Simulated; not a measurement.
Free-standing chains of the atoms of AlP, named by their start (strip: triangular double chain, ladder: square double chain); atoms and period are relaxed, and energies count from relaxed bulk AlP (F-43m, 20.87 Å³/atom, gap on the mesh 1.63 eV).

Computed with an electronic-structure code, DFT PBE, scalar-relativistic, plane waves, PAW.

Settings: cutoff 420 eV, Γ-centred mesh 1×1×15 on the computed 2-atom cell, Gaussian smearing of 0.05 eV; collinear spin from starting moments 0.5 0.5 μB.

Start (dimerised chain):

```
Al P
1.0
     9.00000    0.00000    0.00000
     0.00000    9.30000    0.00000
     0.00000    0.00000    4.29213
Al P
1 1
Direct
  0.50000 0.50000 0.00000
  0.50000 0.50000 0.46500
```

**Question.** Give the relaxed structure and its energy.

**Answer.** The free energy falls by 146 meV/atom.

```
excess energy (eV per host atom)                      : 1.706
period (Å)                                            : 4.225
gap on the mesh (eV)                                  : 0.92
highest filled level or Fermi level under vacuum (eV) : 5.51
size of the moment (μB per cell)                      : 0.00
```

Relaxed structure:
```
Al P
1.0
     9.00000    0.00000    0.00000
     0.00000    9.30000    0.00000
     0.00000    0.00000    4.22539
Al P
1 1
Cartesian
  4.5000 4.6500 -0.0739
  4.5000 4.6500 2.0387
```

An odd mesh misses points on the zone edge, so a gap read on it can be too wide.

Each run keeps its start's symmetry and one magnetic start, so lower states can exist.

Time: 32 s on 2 threads of Arm Neoverse V2, on a shared host, peak memory 0.5 GiB.